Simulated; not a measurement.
## Two states of GdAg$_{2}$

```xyz
6
Lattice="0.0000 0.0000 9.3082 3.7255 0.0000 0.0000 0.0000 3.7255 0.0000" Properties=species:S:1:pos:R:3 pbc="T T T"
Ag    0.0000    0.0000    3.0438
Ag    1.8627    1.8627    7.6979
Ag    1.8627    1.8627    1.6103
Ag    0.0000    0.0000    6.2644
Gd    0.0000    0.0000    0.0000
Gd    1.8627    1.8627    4.6541
```

Level: PBE; 420 eV; 2×5×5 (shifted by 0, 0.5, 0.5 steps) mesh; fermi-dirac occupations (width 0.042 eV); the program, fixed geometry.

State A: Gd5 up, Gd6 up (collinear spin). State B: Gd5 down, Gd6 up (collinear spin).

Task: Which state is lower, and how do they differ?

Result: State A is lower by 0.8 meV an atom at zero smearing. So small a gap isn't resolved on this mesh where a state is a metal.

```tsv
state	free energy (meV/atom)	largest moment in a small sphere (μB)	net moment (μB/cell)	gap on mesh (eV)	pressure (GPa)	largest force (eV/Å)
A	0.0	7.00	14.40	metal	2.8	0.02
B	1.0	6.99	0.00	metal	2.7	0.05
```

Origin: a database entry at a rescaled volume. Caveats: the k mesh is coarse if the cell is a metal; f shells without a U or exact exchange are poorly placed.

Of two timed runs behind this (inputs of 6 atoms), the shorter needed 89 s of wall time and the longer 2.1 min, on one thread (processor not recorded). The program was a development build.
